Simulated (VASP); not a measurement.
# ZnO: relaxation of cell and atoms with PBE

ZnO:

```xyz
2
Lattice="-0.0780 2.1601 2.1803 2.1598 -0.1104 2.2127 2.1237 2.1564 -0.0743" Properties=species:S:1:pos:R:3 pbc="T T T"
Zn    2.0369    4.2341    2.1113
O     2.1116    2.1854    2.1540
```

The cell comes from a database or a generator and needn't be the stable form of this composition.

The cell isn't the ideal one: all atoms moved at random, sigma 0.1 Å a component, cell strained at random, sigma 0.03.

```json
{
  "Program": "VASP 6.6.1",
  "Task": "relaxation of cell and atoms",
  "Functional": "PBE",
  "Potentials or basis": "VASP PAW PBE potentials, release 64 (Zn, O)",
  "Cutoff": "600 eV",
  "k mesh": "10 × 10 × 10",
  "Occupations": "gaussian, width 0.05 eV",
  "Spin": "no spin polarisation",
  "Further INCAR settings": "ALGO = Normal; EDIFF = 1e-06; IBRION = 2; EDIFFG = -0.01; NSW = 40; ISIF = 3"
}
```

```yaml
Relaxed_volume: 10.19 Å³/atom
Relaxed_cell: a = 3.068 Å, b = 3.067 Å, c = 3.064 Å, α = 60.03°, β = 59.98°, γ = 59.96°
Space_group_after_relaxing_to_0.05_Å: Fm-3m (No. 225)
Energy_gained_by_relaxing: 38.6 meV/atom
Ionic_steps: 22
Pressure_after_relaxing: 0.0 GPa
Largest_force_after_relaxing: 0.008 eV/Å
Band_gap_on_the_k_mesh: 0.70 eV, indirect (least direct gap 1.93 eV)
```

Forces on the atoms (eV/Å):
```
Zn  -0.002 -0.008 -0.001
O    0.002  0.008  0.001
```

Stress tensor (GPa, compression positive):
```
 0.07  0.05 -0.04
 0.05 -0.01 -0.04
-0.04 -0.04 -0.08
```

Step by step:
```tsv
step	energy change (eV)	largest force (eV/Å)	pressure (GPa)	volume (Å³)
1	0.0000	0.2722	-6.43	21.53
2	-0.0505	0.2671	2.80	20.21
3	-0.0505	0.2668	3.10	20.18
4	-0.0671	0.1136	0.87	20.39
5	-0.0689	0.0663	0.00	20.49
6	-0.0703	0.0651	-0.22	20.50
7	-0.0731	0.0746	-0.82	20.52
8	-0.0738	0.0587	-1.22	20.55
9	-0.0744	0.0764	-1.13	20.54
10	-0.0752	0.0703	-0.27	20.44
11	-0.0754	0.0654	0.16	20.38
12	-0.0755	0.0635	0.33	20.36
13	-0.0759	0.0532	0.19	20.37
14	-0.0767	0.0313	-0.07	20.39
15	-0.0768	0.0305	-0.15	20.40
16	-0.0770	0.0268	0.09	20.37
17	-0.0771	0.0195	0.44	20.33
18	-0.0773	0.0140	0.12	20.36
19	-0.0773	0.0114	-0.03	20.38
20	-0.0773	0.0111	-0.02	20.38
21	-0.0773	0.0110	-0.12	20.38
22	-0.0773	0.0082	-0.01	20.38
```

Final structure:
```yaml
crystal:
  lattice:
    - [0.00162, 2.16773, 2.17119]
    - [2.16678, -0.00228, 2.17025]
    - [2.16675, 2.16636, 0.00194]
  atoms:
    - { symbol: Zn, position: [0.00036, 0.99974, 0.00049] }
    - { symbol: O, position: [0.49964, 0.50026, 0.49951] }
```

Levels at points of the mesh, in eV from the valence-band top:
```tsv
k point	band 5	band 6	band 7	band 8	band 9	band 10	band 11	band 12	band 13
(0.00, 0.00, 0.00)	-4.60	-4.60	-1.24	-1.23	-1.22	0.70	17.74	17.74	17.76
(0.50, 0.00, 0.00)	-4.41	-4.41	-3.58	-0.01	0.00	5.38	8.74	12.59	12.62
(0.00, 0.50, 0.00)	-4.41	-4.41	-3.58	-0.01	0.00	5.38	8.74	12.59	12.63
(0.50, 0.50, 0.00)	-4.31	-4.31	-4.04	-2.60	-2.59	4.04	10.42	11.21	15.01
(0.00, 0.00, 0.50)	-4.41	-4.41	-3.58	-0.01	0.00	5.37	8.75	12.58	12.61
(0.50, 0.00, 0.50)	-4.31	-4.31	-4.04	-2.60	-2.59	4.04	10.43	11.20	14.99
(0.00, 0.50, 0.50)	-4.31	-4.31	-4.04	-2.60	-2.59	4.04	10.44	11.18	14.99
(0.50, 0.50, 0.50)	-4.41	-4.41	-3.58	-0.01	0.00	5.38	8.74	12.60	12.62
```

Run time: 9.9 min on 1 thread of Intel(R) Xeon(R) 6975P-C (Granite Rapids), with other jobs on the host, peak memory 0.34 GiB.

A k mesh can miss the band edges.
